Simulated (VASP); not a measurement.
The system is Sn2Ir.

```xyz
3
Lattice="0.0000 3.1690 3.1690 3.1690 0.0000 3.1690 3.1690 3.1690 0.0000" Properties=species:S:1:pos:R:3 pbc="T T T"
Ir    0.0000    0.0000    0.0000
Sn    4.7535    4.7535    4.7535
Sn    1.5845    1.5845    1.5845
```

* Program: VASP 6.6.1
* Task: relaxation of cell and atoms
* Functional: PW91
* Potentials or basis: VASP PAW PBE potentials, release 64 (Ir, Sn_d)
* Cutoff: 600 eV
* k mesh: 7 × 7 × 7
* Occupations: fermi-dirac, width 0.05 eV
* Spin: no spin polarisation

At the start: pressure 6.1 GPa; volume 21.22 Å³/atom.

Problem. How do energy, volume and symmetry change on relaxing?

Solution. Over 4 steps the energy falls by 19.1 meV/atom and the volume is 22.29 Å³/atom (+5.1 %); space group Fm-3m (No. 225, to 0.05 Å).

Step by step:
| step | energy change (eV) | largest force (eV/Å) | pressure (GPa) | volume (Å³) |
| --- | --- | --- | --- | --- |
| 1 | 0.0000 | 0.0000 | 6.05 | 63.65 |
| 2 | 0.0283 | 0.0000 | -5.87 | 71.32 |
| 3 | -0.0574 | 0.0000 | -0.09 | 66.94 |
| 4 | -0.0574 | 0.0000 | 0.03 | 66.87 |

Final structure:
```
Ir Sn
1.0
     0.00000    3.22161    3.22161
     3.22161    0.00000    3.22161
     3.22161    3.22161    0.00000
Ir Sn
1 2
Direct
  0.00000 0.00000 0.00000
  0.75000 0.75000 0.75000
  0.25000 0.25000 0.25000
```

Caveat: the PAW data sets were made with another functional, which shifts forces and pressure a little.

The PW91 cell relaxation behind this (3 atoms in its input) took 43 s (wall time) on one MPI rank of Intel Xeon 6975P-C (Granite Rapids). The command was `mpirun -np 1 vasp_std > vasp.out`. The host was shared with other jobs, which can slow a run.
